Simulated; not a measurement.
The system is BaC2.

```
CELL_PARAMETERS angstrom
-2.20352 2.20352 3.63449
2.20352 -2.20352 3.63449
2.20352 2.20352 -3.63449
ATOMIC_POSITIONS crystal
Ba 0.00000 0.00000 0.00000
C 0.41299 0.41299 0.00000
C 0.58701 0.58701 0.00000
```

The cell comes from a database or a generator and needn't be the stable form of this composition.

Base run:

| Quantity | Value |
| --- | --- |
| Program | unnamed code |
| Functional | r2SCAN |
| Potentials or basis | built-in PAW |
| Cutoff | 500 eV |
| Density cutoff | 2000 eV |
| k mesh | 9 × 9 × 9 |
| Occupations | fermi-dirac, width 0.05 eV |
| Spin | no spin polarisation |

Its results: band gap on the k mesh 2.00 eV, indirect (least direct gap 2.69 eV); pressure -1.3 GPa; largest force 0.719 eV/Å.

After a change of settings the same cell gave: band gap on the k mesh 1.58 eV, indirect (least direct gap 2.30 eV); pressure -2.3 GPa; largest force 0.063 eV/Å. Which change was it?
A. functional from r2SCAN to LDA; cutoff from 500 eV to 420 eV; density cutoff from 2000 eV to 1680 eV
B. k mesh from 9 × 9 × 9 to 8 × 8 × 8; occupations from fermi-dirac, width 0.05 eV to fixed; potential files from those of the base run to others of the same set
C. functional from r2SCAN to PBEsol; cutoff from 500 eV to 420 eV; density cutoff from 2000 eV to 1680 eV

C.

r2SCAN gives the wider gap, since meta-GGAs in the generalised Kohn-Sham scheme recover part of the derivative discontinuity.

Caveats: spin-orbit coupling is left out, which moves the levels of the heavy elements; the PAW data sets come from PBE, with cores solved anew for the run's functional, which leaves a small shift of forces and pressure.

Not every run made on this cell is shown here.

Wall time of the runs with 3 atoms in the input: PBEsol band structure, 5.5 s on 2 threads; r2SCAN band structure (2 runs), 3.6 to 11 s each on 2 threads; LDA band structure, 13 s on one thread. They ran on various AMD EPYC, Arm Neoverse and Intel Xeon processors. Launch command of the longest: `dft run input.yaml --threads 1 --pin off --max-ram 3584MiB --backend cpu --events-out ev --progress --plain --runs-dir out`. The times give a sense of scale, and aren't a controlled comparison. The hosts were shared, and the program was a development build.
